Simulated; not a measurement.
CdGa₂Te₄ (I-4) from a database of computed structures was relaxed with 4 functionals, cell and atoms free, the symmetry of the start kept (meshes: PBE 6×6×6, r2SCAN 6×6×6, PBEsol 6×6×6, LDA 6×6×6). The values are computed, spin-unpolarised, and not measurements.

The r2SCAN result:
```cif
data_structure
_symmetry_space_group_name_H-M 'I-4'
_symmetry_Int_Tables_number 82
_cell_length_a 6.2203
_cell_length_b 6.2203
_cell_length_c 11.8763
_cell_angle_alpha 90.000
_cell_angle_beta 90.000
_cell_angle_gamma 90.000
_cell_volume 459.52
loop_
_atom_site_label
_atom_site_type_symbol
_atom_site_symmetry_multiplicity
_atom_site_Wyckoff_symbol
_atom_site_fract_x
_atom_site_fract_y
_atom_site_fract_z
_atom_site_occupancy
Cd1 Cd 2 a 0.00000 0.00000 0.00000 1
Ga1 Ga 2 d 0.50000 0.00000 0.25000 1
Ga2 Ga 2 b 0.50000 0.50000 0.00000 1
Te1 Te 8 g 0.22665 0.75530 0.36271 1
```

The symmetry is I-4 (No. 82, tetragonal); conventional cell a = 6.220 Å, c = 11.876 Å, 32.82 Å³ an atom. Cd is surrounded by 4 Te at 2.84 Å; Ga is surrounded by 4 Te at 2.65 Å; Ga is surrounded by 4 Te at 2.64 Å; Te is surrounded by 2 Ga at 2.64–2.65 Å and 1 Cd at 2.84 Å.

(1) Order the functionals by the relaxed volume, smallest first.
A. PBE
B. PBEsol
C. LDA
D. r2SCAN

(2) How does the cell change with PBEsol?

(3) What lattice does PBE give?

(4) Held at the r2SCAN cell, what mean stress do LDA and PBE find, and does its sign point to their own minimum?

Answers

(1) C (30.26 Å³/atom), B (31.41 Å³/atom), D (32.82 Å³/atom), A (33.67 Å³/atom).

(2) a = 6.114 Å, c = 11.765 Å; the volume differs by -4.3 % from r2SCAN's. Cd has 4 Te at 2.81 Å; Ga has 4 Te at 2.64 Å; Ga has 4 Te at 2.63 Å (further sites aren't listed).

(3) a = 6.266 Å, c = 12.005 Å; the volume differs by +2.6 % from r2SCAN's. Around Cd lie 4 Te at 2.87 Å; around Ga lie 4 Te at 2.68 Å; around Ga lie 4 Te at 2.67 Å (further sites aren't listed).

(4) Yes. LDA -2.34 GPa, and its relaxed volume is -7.8 % from r2SCAN's; PBE +1.31 GPa, and its relaxed volume is +2.6 % from r2SCAN's. Compression counts positive, so a positive stress asks for a larger cell.

Wall time of the runs with 7 atoms in the input: LDA single point, 26 s; PBE band structure, 45 s; PBE relaxation, 76 s; LDA relaxation, 94 s; PBEsol relaxation, 94 s; r2SCAN relaxation, 2.9 min. They ran on 2 threads of AMD EPYC 7R13 (Zen 3). Launch command: `dft run input.yaml --threads 2 --pin off --max-ram 29491MiB --backend cpu --events-out ev --progress --plain --runs-dir out`. This isn't a like-for-like benchmark. The hosts were shared with other jobs. The program was a development build.
